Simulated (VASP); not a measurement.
# Zn (P6_3/mmc) in VASP: settings compared

The runs below take Zn through band structure, equation of state, with PBE+TS, BLYP.

Everything below comes from runs of VASP 6.6.1. Logs are shortened: lines on timing, memory, paths and dates and some standing lists are left out, and cuts for length are marked.

## 1. The crystal as given

The structure is hexagonal, space group P6_3/mmc (No. 194). The conventional cell has a = 2.670 Å, b = 2.670 Å, c = 4.966 Å, α = 90.00°, β = 90.00°, γ = 120.00°. Zn (site symmetry -6m2) is surrounded by 12 Zn at 2.67 to 2.92 Å.

## 2. Band structure, PBE+TS

Contents of INCAR:

```
SYSTEM = Zn
ALGO     = Fast           ! electronic algorithm
EDIFF    = 1E-6           ! SCF threshold, eV
ENCUT    = 500            ! plane-wave cutoff, eV
GGA      = PE             ! functional
ISIF     = 2              ! what is computed and relaxed
ISMEAR   = 0              ! smearing method
IVDW     = 2              ! dispersion correction
LASPH    = .TRUE.         ! aspherical terms in the spheres
LCHARG   = .FALSE.        ! write CHGCAR
LREAL    = .FALSE.        ! projectors in reciprocal space
LWAVE    = .FALSE.        ! write WAVECAR
NBANDS   = 19             ! bands
NELM     = 100            ! most SCF steps
PREC     = Accurate       ! precision mode
SIGMA    = 0.05           ! smearing width, eV
```

Contents of KPOINTS:

```
k-points
0
G
  11 11 6
  0 0 0
```

Contents of POSCAR:

```
Zn
1.0
    2.6700000000      0.0000000000      0.0000000000
   -1.3350000000      2.3122878281      0.0000000000
    0.0000000000      0.0000000000      4.9660000000
Zn
2
Direct
    0.6666666667      0.3333333333      0.7500000000
    0.3333333333      0.6666666667      0.2500000000
```

Contents of KPOINTS_OPT:

```
path GMKGALHA,LM,KH
20
line-mode
reciprocal
 0.0000000000  0.0000000000  0.0000000000  G
 0.5000000000  0.0000000000  0.0000000000  M

 0.5000000000  0.0000000000  0.0000000000  M
 0.3333333333  0.3333333333  0.0000000000  K

 0.3333333333  0.3333333333  0.0000000000  K
 0.0000000000  0.0000000000  0.0000000000  G

 0.0000000000  0.0000000000  0.0000000000  G
 0.0000000000  0.0000000000  0.5000000000  A

 0.0000000000  0.0000000000  0.5000000000  A
 0.5000000000  0.0000000000  0.5000000000  L

 0.5000000000  0.0000000000  0.5000000000  L
 0.3333333333  0.3333333333  0.5000000000  H

 0.3333333333  0.3333333333  0.5000000000  H
 0.0000000000  0.0000000000  0.5000000000  A

 0.5000000000  0.0000000000  0.5000000000  L
 0.5000000000  0.0000000000  0.0000000000  M

 0.3333333333  0.3333333333  0.0000000000  K
 0.3333333333  0.3333333333  0.5000000000  H
```

Potentials or basis: VASP PAW PBE potentials, release 54 (Zn).

Command:

```bash
$ cat potpaw_PBE.54/Zn/POTCAR > POTCAR
$ mpirun -np 1 vasp_std > vasp.out
```

OUTCAR:

```text
SYSTEM = Zn
   EDIFF = 1E-6
   ENCUT = 500
   GGA = PE
   ISIF = 2
   ISMEAR = 0
   IVDW = 2
   LASPH = .TRUE.
   LREAL = .FALSE.
   NELM = 100
   PREC = Accurate
  IVDW =   2

 ion  position               nearest neighbor table
   1  0.667  0.333  0.750-   2 2.92   2 2.92   2 2.92   2 2.92   2 2.92   2 2.92
   2  0.333  0.667  0.250-   1 2.92   1 2.92   1 2.92   1 2.92   1 2.92   1 2.92

  LATTYP: Found a hexagonal cell.
 ALAT       =     2.6700000000
 C/A-ratio  =     1.8599250936

  Lattice vectors:

 A1 = (   2.6700000000,   0.0000000000,   0.0000000000)
 A2 = (  -1.3350000000,   2.3122878281,   0.0000000000)
 A3 = (   0.0000000000,   0.0000000000,   4.9660000000)

Analysis of symmetry for initial positions (statically):
=====================================================================
 Subroutine PRICEL returns:
 Original cell was already a primitive cell.

 Routine SETGRP: Setting up the symmetry group for a
 hexagonal supercell.

 Subroutine GETGRP returns: Found 24 space group operations
 (whereof 12 operations were pure point group operations)
 out of a pool of 24 trial point group operations.

The static configuration has the point symmetry D_3d.
 The point group associated with its full space group is D_6h.

Analysis of symmetry for dynamics (positions and initial velocities):
=====================================================================
 Subroutine PRICEL returns:
 Original cell was already a primitive cell.

 Routine SETGRP: Setting up the symmetry group for a
 hexagonal supercell.

 Subroutine GETGRP returns: Found 24 space group operations
 (whereof 12 operations were pure point group operations)
 out of a pool of 24 trial point group operations.

The dynamic configuration has the point symmetry D_3d.
 The point group associated with its full space group is D_6h.

 Subroutine INISYM returns: Found 24 space group operations
 (whereof 12 operations are pure point group operations),
 and found     1 'primitive' translations

----------------------------------------------------------------------------------------

                                     Primitive cell

  volume of cell :      30.6591

  direct lattice vectors                    reciprocal lattice vectors
     2.670000000  0.000000000  0.000000000     0.374531835  0.216236056  0.000000000
    -1.335000000  2.312287828  0.000000000     0.000000000  0.432472112  0.000000000
     0.000000000  0.000000000  4.966000000     0.000000000  0.000000000  0.201369311

  length of vectors
     2.670000000  2.670000000  4.966000000     0.432472112  0.432472112  0.201369311

[... 113 lines left out ...]
   ISYM   =      2    0-nonsym 1-usesym 2-fastsym
   POTIM  = 0.5000    time-step for ionic-motion
   TEBEG  =    0.0;   TEEND  =   0.0 temperature during run
   PSTRESS=    0.0 pullay stress
   NELECT =      24.0000    total number of electrons
   NUPDOWN=      -1.0000    fix difference up-down
   EMIN   =  10.00;   EMAX   =-10.00  energy-range for DOS
   EFERMI =   0.00;   METHOD = LEGACY
   ISMEAR =     0;   SIGMA  =   0.05  broadening in eV -4-tet -1-fermi 0-gaus
   EFERMI_NEDOS =   21; number of points for ismear=-14 and -15
   IALGO  =     68    algorithm
   IMIX   =      4    mixing-type and parameters
     AMIX     =   0.40;   BMIX     =  1.00
     AMIX_MAG =   1.60;   BMIX_MAG =  1.00
  volume/ion in A,a.u.               =      15.33       103.45
  Fermi-wavevector in a.u.,A,eV,Ry     =   1.508778  2.851177 30.972445  2.276410
  Thomas-Fermi vector in A             =   2.619187
   LORBIT       =      0    0 simple, 1 ext, 2 COOP (PROOUT), +10 PAW based schemes
   GGA     = PE    functional components
   LHFCALC =     F    Hartree Fock is set to
   AEXX    =    0.0000 exact exchange contribution
   IVDW    =     2    specifies the selected vdW correction
   LEPSILON=     F    determine dielectric tensor
   LRPA    =     F    only Hartree local field effects (RPA)
 non-spin polarized calculation
 RMM-DIIS sequential band-by-band and
 Gauss-broadening in eV      SIGMA  =   0.05
  energy-cutoff  :      500.00
  volume of cell :       30.66
 maximum number of plane-waves:       793
 NGX is ok and might be reduce to    20
   NGX =  9   NGY =  9   NGZ = 19

 number of electron      23.9999970 magnetization

 Free energy of the ion-electron system (eV)
  ---------------------------------------------------
  ext. energy  EPLUGINS =         0.00000000
  ---------------------------------------------------
  free energy    TOTEN  =        -2.20042833 eV

  energy without entropy =       -2.19941377  energy(sigma->0) =       -2.19992105

 E-fermi :   2.9236     XC(G=0): -11.5097

 val. band max:        2.9028053204   @ k =   0.3636   0.2727   0.3333
 cond. band min:       2.9271266571   @ k =   0.3636   0.2727   0.3333
 fundamental gap:      0.0243213367
 Fermi energy:         2.9235561847

 k-point     1 :       0.0000    0.0000    0.0000
  band No.  band energies     occupation
      1      -7.2821      2.00000
      2      -5.5185      2.00000
      3      -4.8376      2.00000
      4      -4.6034      2.00000
      5      -4.6034      2.00000
      6      -4.5548      2.00000
[... 857 lines left out ...]
      6      -4.5896      2.00000
[... 11 lines left out ...]
     18      16.1288      0.00000
     19      21.8270      0.00000

 [... further k-points ...]

------------------------ aborting loop because EDIFF is reached ----------------------------------------

  Hirshfeld charges:
            ion         q(e)
   ------------------------------
      1     Zn       0.00000000
      2     Zn      -0.00000000

  Tkatchenko/Scheffler method for vdW energy calculation

  Number of pair interactions contributing to vdW energy:   51196

  Edisp (eV):   -0.79653

  FORCE on cell =-STRESS in cart. coord.  units (eV):
  Direction    XX          YY          ZZ          XY          YZ          ZX
  --------------------------------------------------------------------------------------
  -------------------------------------------------------------------------------------
  Total      -0.99687    -0.99687    -1.11399     0.00000    -0.00000     0.00000
  in kB     -52.09406   -52.09406   -58.21468     0.00000    -0.00000     0.00000
  external pressure =      -54.13 kB  Pullay stress =        0.00 kB

 VOLUME and BASIS-vectors are now :
 -----------------------------------------------------------------------------
  energy-cutoff  :      500.00
  volume of cell :       30.66
      direct lattice vectors                 reciprocal lattice vectors
     2.670000000  0.000000000  0.000000000     0.374531835  0.216236056  0.000000000
    -1.335000000  2.312287828  0.000000000     0.000000000  0.432472112  0.000000000
     0.000000000  0.000000000  4.966000000     0.000000000  0.000000000  0.201369311

 POSITION                                       TOTAL-FORCE (eV/Angst)
 -----------------------------------------------------------------------------------
      1.33500      0.77076      3.72450         0.000000      0.000000      0.000000
     -0.00000      1.54153      1.24150        -0.000000      0.000000      0.000000
 -----------------------------------------------------------------------------------
    total drift:                               -0.000000      0.000000      0.000000

  FREE ENERGIE OF THE ION-ELECTRON SYSTEM (eV)
  ---------------------------------------------------
  free  energy   TOTEN  =        -2.9969576087 eV

  energy  without entropy=       -2.9959430479  energy(sigma->0) =       -2.99645033
```

stdout:

```text
POSCAR found type information on POSCAR Zn
 POSCAR found :  1 types and       2 ions
 scaLAPACK will be used
 LDA part: xc-table for (Slater+PW92), standard interpolation
 POSCAR, INCAR and KPOINTS ok, starting setup
 FFT: planning ... GRIDC
 FFT: planning ... GRID_SOFT
 FFT: planning ... GRID
 WAVECAR not read
 entering main loop
 augmentation electrons   23.9863644555398
 total        electrons   23.9863644555398
 augmentation electrons   34.2106158352219
 total        electrons   34.2106158352219
 augmentation electrons   15.9459166323033
 soft         electrons   8.04044484028955
 total        electrons   23.9863614725928
 translations:           3           3           1
 Start KPOINTS_OPT (optional k-point list driver)
k-point batch [1-64\180]
k-point batch [65-128\180]
k-point batch [129-180\180]
```

Run time: 60 s. Hardware: 1 thread of Intel Xeon Platinum 8488C (Sapphire Rapids), shared host; peak memory 0.17 GiB.

Results:

```
Free energy                : -2.9970 eV
Pressure                   : -5.4 GPa
Band gap along the path    : none (metal or under the smearing width)
Dispersion energy per atom : -0.398 eV
```

Stress tensor (GPa, compression positive):
```
-5.21  0.00  0.00
 0.00 -5.21  0.00
 0.00  0.00 -5.82
```

Levels at the corners of the path, in eV from the Fermi level:
| point | band 9 | band 10 | band 11 | band 12 | band 13 | band 14 | band 15 | band 16 |
| --- | --- | --- | --- | --- | --- | --- | --- | --- |
| Γ | -7.16 | -6.95 | -6.95 | -3.47 | -2.93 | 13.62 | 17.25 | 17.49 |
| M | -6.77 | -6.75 | -2.67 | -2.02 | 2.73 | 3.66 | 4.16 | 5.81 |
| M | -6.77 | -6.75 | -2.67 | -2.02 | 2.73 | 3.66 | 4.16 | 5.81 |
| K | -7.05 | -7.05 | 0.15 | 0.15 | 0.29 | 5.08 | 6.17 | 6.17 |
| K | -7.05 | -7.05 | 0.15 | 0.15 | 0.29 | 5.08 | 6.17 | 6.17 |
| Γ | -7.16 | -6.95 | -6.95 | -3.47 | -2.93 | 13.62 | 17.25 | 17.49 |
| Γ | -7.16 | -6.95 | -6.95 | -3.47 | -2.93 | 13.62 | 17.25 | 17.49 |
| A | -7.04 | -7.04 | -7.04 | -7.04 | 4.66 | 4.66 | 18.77 | 18.77 |
| A | -7.04 | -7.04 | -7.04 | -7.04 | 4.66 | 4.66 | 18.77 | 18.77 |
| L | -6.76 | -6.76 | -1.70 | -1.70 | 0.24 | 0.24 | 10.19 | 10.19 |
| L | -6.76 | -6.76 | -1.70 | -1.70 | 0.24 | 0.24 | 10.19 | 10.19 |
| H | -6.96 | -6.96 | 1.09 | 1.09 | 1.94 | 1.94 | 2.26 | 2.26 |
| H | -6.96 | -6.96 | 1.09 | 1.09 | 1.94 | 1.94 | 2.26 | 2.26 |
| A | -7.04 | -7.04 | -7.04 | -7.04 | 4.66 | 4.66 | 18.77 | 18.77 |
| L | -6.76 | -6.76 | -1.70 | -1.70 | 0.24 | 0.24 | 10.19 | 10.19 |
| M | -6.77 | -6.75 | -2.67 | -2.02 | 2.73 | 3.66 | 4.16 | 5.81 |
| K | -7.05 | -7.05 | 0.15 | 0.15 | 0.29 | 5.08 | 6.17 | 6.17 |
| H | -6.96 | -6.96 | 1.09 | 1.09 | 1.94 | 1.94 | 2.26 | 2.26 |

Caveat: atom-pairwise D2, TS and ULG terms overbind metals; pairwise dispersion overbinds metals, which lowers pressure and volume.

## 3. Equation of state, BLYP (atoms moved at random, drawn with an rms of 0.05 Å)

Contents of run.py:

```python
from ase.calculators.vasp import Vasp
from ase.eos import EquationOfState
from ase.io import Trajectory
from ase.io import read
from ase.units import GPa

atoms = read('POSCAR')
calc = Vasp(
    directory='calc',
    xc='blyp',
    pp='PBE',
    setups='materialsproject',
    prec='Accurate',
    encut=520,
    ediff=1e-07,
    ismear=0,
    sigma=0.01,
    lreal=False,
    lasph=True,
    nelm=60,
    algo='Fast',
    isif=2,
    lwave=False,
    lcharg=False,
    kpts=[11, 11, 6],
    gamma=True,
)
atoms.calc = calc
cell = atoms.cell.copy()
volumes, energies = [], []
traj = Trajectory('eos.traj', 'w')
for x in [0.94, 0.96, 0.98, 1.0, 1.02, 1.04, 1.06]:
    atoms.set_cell(cell * x ** (1 / 3), scale_atoms=True)
    volumes.append(atoms.get_volume())
    energies.append(atoms.get_potential_energy())
    traj.write(atoms)
    print(f'{x:5.2f} {volumes[-1]:12.5f} {energies[-1]:14.6f}')

v0, e0, B = EquationOfState(volumes, energies, eos='birchmurnaghan').fit()
print(f'V0 = {v0:.4f} A^3, E0 = {e0:.6f} eV, B = {B / GPa:.2f} GPa')
```

Contents of POSCAR:

```
Zn
1.0
    2.6700000000      0.0000000000      0.0000000000
   -1.3350000000      2.3122878281      0.0000000000
    0.0000000000      0.0000000000      4.9660000000
Zn
2
Direct
    0.6654170000      0.3197430000      0.7489310000
    0.3225700000      0.6801310000      0.2510750000
```

Potentials or basis: VASP PAW PBE potentials, release 64 (Zn).

Command:

```bash
$ python run.py
```

Wall time 15 min (1 thread of Intel Xeon Platinum 8488C (Sapphire Rapids), shared host); peak memory 0.27 GiB.

It converged, with:

| Item | Value |
| --- | --- |
| Equilibrium volume | 16.71 Å³/atom (rough: see the caveat) |
| Bulk modulus at fixed shape and positions | 50 GPa (rough) |

Energy against volume, from the lowest point:
```csv
volume (Å³/atom),energy (meV/atom)
14.410,66.82
14.716,47.32
15.023,31.70
15.330,19.54
15.636,10.43
15.943,4.03
16.249,0.00
```

Caveat: the minimum lies near or beyond the end of the volumes run; the cell was scaled at fixed shape and fractional positions, which overstates the stiffness of a crystal with free parameters, most of all of layers and chains; the PAW data sets were made with another functional, which shifts forces and pressure a little.

## 4. The reference run

An earlier run on the cell as given: functional PBEsol; potentials or basis VASP PAW PBE potentials, release 64 (Zn); cutoff 520 eV; k mesh 11 × 11 × 6; occupations fermi-dirac, width 0.05 eV; no spin polarisation.

- Pressure: -5.3 GPa
- Band gap on the k mesh: none (metal or under the smearing width)

## 5. The runs side by side

| task | level | potentials or basis | cell | cutoff (eV) | smearing | ladder | pressure (GPa) |
| --- | --- | --- | --- | --- | --- | --- | --- |
| band structure | PBE+TS | VASP PAW PBE potentials, release 54 (Zn) | as given | 500 | gaussian 0.05 eV | - | -5.4 |
| equation of state | BLYP | VASP PAW PBE potentials, release 64 (Zn) | atoms moved at random, drawn with an rms of 0.05 Å | 520 | gaussian 0.01 eV | - | - |
| single point | PBEsol | VASP PAW PBE potentials, release 64 (Zn) | as given | 520 | fermi-dirac 0.05 eV | free | -5.3 |

Alike in all rows: no spin polarisation; k mesh 11 × 11 × 6.

Caveats: the PAW data sets were made with another functional, which shifts forces and pressure a little (some runs); atom-pairwise D2, TS and ULG terms overbind metals (some runs); pairwise dispersion overbinds metals, which lowers pressure and volume (some runs); the minimum lies near or beyond the end of the volumes run (some runs); the cell was scaled at fixed shape and fractional positions, which overstates the stiffness of a crystal with free parameters, most of all of layers and chains (some runs).

Total energies depend on the potentials used, so only differences within one code and one set of settings carry meaning.
